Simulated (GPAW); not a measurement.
The system is Ti.

```
Ti
1.0
     2.95000    0.00000    0.00000
    -1.47500    2.55477    0.00000
     0.00000    0.00000    4.68000
Ti
2
Direct
  0.66667 0.33333 0.75000
  0.33333 0.66667 0.25000
```

| Quantity | Value |
| --- | --- |
| Program | GPAW 26.7.0 |
| Task | relaxation of cell and atoms |
| Functional | PBEsol |
| Dispersion | D3(BJ) |
| Potentials or basis | PAW data sets generated in the run's folder for this functional |
| Cutoff | 600 eV |
| Basis | pw |
| k mesh | 9 × 9 × 5 |
| Occupations | fermi-dirac, width 0.05 eV |
| Spin | no spin polarisation |

At the start: pressure -11.7 GPa; volume 17.64 Å³/atom.

Task: Where does the relaxation end?

Result: Over 4 steps the energy falls by 61.9 meV/atom and the volume is 15.84 Å³/atom (-10.2 %); space group P6_3/mmc (No. 194, to 0.05 Å).

The path:
```tsv
step	energy change (eV)	largest force (eV/Å)	pressure (GPa)	volume (Å³)
1	0.0000	0.0000	-11.75	35.27
2	-0.0582	0.0001	-9.17	34.31
3	-0.1212	0.0000	1.02	31.43
4	-0.1238	0.0000	-0.07	31.69
```

Final structure:
```
Ti
1.0
     2.84850    0.00000    0.00000
    -1.42425    2.46687    0.00000
     0.00000    0.00000    4.50962
Ti
2
Direct
  0.66667 0.33333 0.75000
  0.33333 0.66667 0.25000
```

Caveat: the real-space grid changes only in steps as the cell moves; pairwise dispersion overbinds metals, which lowers pressure and volume.

The PBEsol+D3(BJ) cell relaxation behind this (2 atoms in its input) needed 1.8 min (wall time) on one thread of Arm Neoverse V1. The host was shared with other jobs.
